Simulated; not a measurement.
A 4-atom cell of RbLuS₂ from a published structure, relaxed with r2SCAN: 6 runs, each a calculation of independent-particle optics. The symmetry is R-3m (No. 166, trigonal); a = 3.977 Å, c = 22.907 Å in the conventional setting, 26.15 Å³ an atom. Rb is surrounded by 6 S at 3.30 Å; Lu is surrounded by 6 S at 2.71 Å; S is surrounded by 3 Lu at 2.71 Å and 3 Rb at 3.30 Å. No spin polarisation; the structure comes from an open crystallographic database, the properties from the calculation.

```
Rb Lu S
1.0
     1.98843    1.14802    7.63583
    -1.98843    1.14802    7.63583
     0.00000   -2.29604    7.63583
Rb Lu S
1 1 2
Direct
  0.00000 0.00000 0.00000
  0.50000 0.50000 0.50000
  0.22973 0.22973 0.22973
  0.77027 0.77027 0.77027
```

On meshes this coarse, single peaks can be features of the mesh. No local fields, no excitons; the zone sum runs over the cells of the mesh, and ε∞ includes the bands left out of the spectrum. Up to four peaks are listed, those above 15 % of the tallest and inside the complete range; the four can differ from row to row. Rows marked drawn have settings drawn at random (some not listed).

| functional | k mesh | broadening (eV) | scissors (eV) | range (eV) | settings | direct gap on the mesh before scissors (eV) | ε∞ xx | ε∞ yy | ε∞ zz | complete up to (eV) | tallest peaks of mean ε₂ (eV) |
| --- | --- | --- | --- | --- | --- | --- | --- | --- | --- | --- | --- |
| PBE | 6×6×6 | 0.1 | 0.00 | 0–15 | chosen | 3.08 | 5.74 | 5.74 | 5.23 | 15.0 | 3.75 6.15 6.95 7.40 |
| r2SCAN | 6×6×6 | 0.1 | 0.00 | 0–15 | chosen | 3.49 | 5.11 | 5.11 | 4.71 | 15.0 | 4.20 6.65 7.45 8.00 |
| LDA | 6×6×6 | 0.1 | 0.00 | 0–15 | chosen | 2.81 | 6.14 | 6.14 | 5.57 | 15.0 | 3.55 6.35 6.75 7.25 |
| PBE | 6×6×6 | 0.1 | 1.05 (to HSE06) | 0–15 | chosen | 3.08 | 5.02 | 5.02 | 4.63 | 15.0 | 4.80 7.20 8.00 8.50 |
| r2SCAN | 4×4×4 | 0.25 | 0.00 | 2–30 | drawn | 3.50 | 5.14 | 5.14 | 4.74 | 30.0 | 4.30 7.60 13.80 15.40 |
| PBEsol | 6×6×6 | 0.05 | 1.00 | 0–30 | drawn | 2.97 | 5.22 | 5.22 | 4.79 | 30.0 | 4.65 7.45 7.85 8.35 |

The fundamental gap is indirect (2.29 eV with PBE on 6×6×6); the table holds the direct one.

Spin-orbit coupling is left out.

Run times: 6 timed runs behind this (inputs of 4 atoms) needed 30 to 98 s of wall time each (median 66 s), on 4 threads of Arm Neoverse V2. Launch command: `dft run input.yaml --threads 4 --pin off --max-ram 3686MiB --backend cpu --events-out ev --progress --plain --runs-dir out`. The hosts were shared, and the program was a development build.
